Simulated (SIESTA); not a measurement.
The system is AgPd.

```
Ag Pd
1.0
     1.41194    0.81519    4.63436
    -1.41194    0.81519    4.63436
     0.00000   -1.63037    4.63436
Ag Pd
1 1
Direct
  0.00000 0.00000 0.00000
  0.50000 0.50000 0.50000
```

The cell comes from a database or a generator and needn't be the stable form of this composition.

Base run:

- Program: SIESTA 5.4.2
- Functional: PBEsol
- Potentials or basis: PseudoDojo 0.4 standard (PBEsol files)
- Basis: DZP (energy shift 0.003 Ry; two zetas on semicore shells)
- Grid cutoff: 800 Ry
- Energy shift: 0.003 Ry
- k mesh: 11 × 11 × 11
- Occupations: fermi-dirac, width 0.05 eV
- Spin: no spin polarisation

Its results: band gap on the k mesh none (metal or under the smearing width); pressure -3.8 GPa.

Question: The run is repeated on the same cell with these changes: functional from PBEsol to LDA; potentials or basis from PseudoDojo 0.4 standard (PBEsol files) to PseudoDojo 0.4 standard (LDA files). What comes out?

Answer: Band gap on the k mesh none (metal or under the smearing width); pressure -9.0 GPa.

Caveats: short orbitals over semicore shells can move pressures by several GPa; the basis of atomic orbitals isn't converged, which shifts pressures, moduli and gaps.

Wall time of the runs with 2 atoms in the input: LDA single point, 3 min; PBEsol single point, 3.2 min. They ran on one thread of Arm Neoverse V1. Launch command: `siesta AgPd.fdf > AgPd.out 2>&1`. The times give a sense of scale, and aren't a controlled comparison. The hosts were shared with other jobs, which can slow a run.
